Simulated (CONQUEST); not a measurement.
The system is NiPt.

```
CELL_PARAMETERS angstrom
2.70994 0.00000 0.00000
0.00000 2.70994 0.00000
0.00000 0.00000 3.57832
ATOMIC_POSITIONS crystal
Pt 0.00000 0.00000 0.00000
Ni 0.50000 0.50000 0.50000
```

The cell comes from a database or a generator and needn't be the stable form of this composition.

Base run:

| Quantity | Value |
| --- | --- |
| Program | CONQUEST 1.3 |
| Functional | revPBE |
| Potentials or basis | PseudoDojo NC PBE, DZ, grid cutoff 100 Ha |
| k mesh | 8 × 8 × 6 |
| Occupations | fermi-dirac, width 0.05 eV |
| Spin | collinear spin, ferromagnetic start |
| Starting moments | [0.0, 1.0] μB |

Its results: band gap on the k mesh none (metal or under the smearing width); pressure 5.5 GPa; net moment 1.13 μB per cell; site moments Pt +0.36; Ni +0.77 μB.

The run is repeated on the same cell with these changes: functional from revPBE to PBE; potentials or basis from PseudoDojo NC PBE, DZ, grid cutoff 100 Ha to PseudoDojo NC PBE, DZP, grid cutoff 150 Ha. What comes out?

Band gap on the k mesh none (metal or under the smearing width); pressure 7.9 GPa; net moment 1.20 μB per cell; site moments Pt +0.37; Ni +0.82 μB.

Caveats: the basis of atomic orbitals isn't converged, which shifts pressures, moduli and gaps; the potentials were made for another functional, which shifts forces and pressure (some runs); the atomic basis is small (some runs).

Wall-clock times: revPBE single point, 98 s on one thread of AMD EPYC 9R45 (Zen 5); PBE single point, 9.6 min on one thread of AMD EPYC 7571. Launch command: `Conquest`. This isn't a like-for-like benchmark. The hosts were shared with other jobs.
